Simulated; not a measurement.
Crystal: ZrO2.

```
Zr O
1.0
    -2.00760    2.00760    5.34589
     2.00760   -2.00760    5.34589
     2.00760    2.00760   -5.34589
Zr O
2 4
Direct
  0.75000 0.25000 0.50000
  0.00000 0.00000 0.00000
  0.54839 0.04839 0.50000
  0.95161 0.45161 0.50000
  0.20161 0.20161 0.00000
  0.79839 0.79839 0.00000
```

Measurements of this composition are mostly on another form, of space group No. 14.

Base run:

| Quantity | Value |
| --- | --- |
| Program | unnamed code |
| Functional | PBEsol |
| Potentials or basis | all-electron LAPW, scalar-relativistic |
| Cutoff | 326 eV |
| Density cutoff | 1306 eV |
| Basis error allowed | 0.002 eV/atom |
| k mesh | 9 × 9 × 9 |
| Occupations | fermi-dirac, width 0.05 eV |
| Spin | no spin polarisation |

Its results: band gap on the k mesh 3.87 eV, indirect (least direct gap 4.08 eV); pressure -2.4 GPa; largest force 0.078 eV/Å.

The run is repeated on the same cell with these changes: functional from PBEsol to r2SCAN. What comes out?

Band gap on the k mesh 4.49 eV, indirect (least direct gap 4.70 eV); pressure -0.2 GPa; largest force 0.034 eV/Å.

r2SCAN gives the wider gap, since meta-GGAs in the generalised Kohn-Sham scheme recover part of the derivative discontinuity.

Not every run made on this cell is shown here.

Wall times with 6 atoms in the input: PBEsol band structure, 17 s; r2SCAN band structure, 17 s. They ran on 4 threads of Intel Xeon 6975P-C (Granite Rapids). The times give a sense of scale, and aren't a controlled comparison. The hosts were shared with other jobs. The program was a development build.
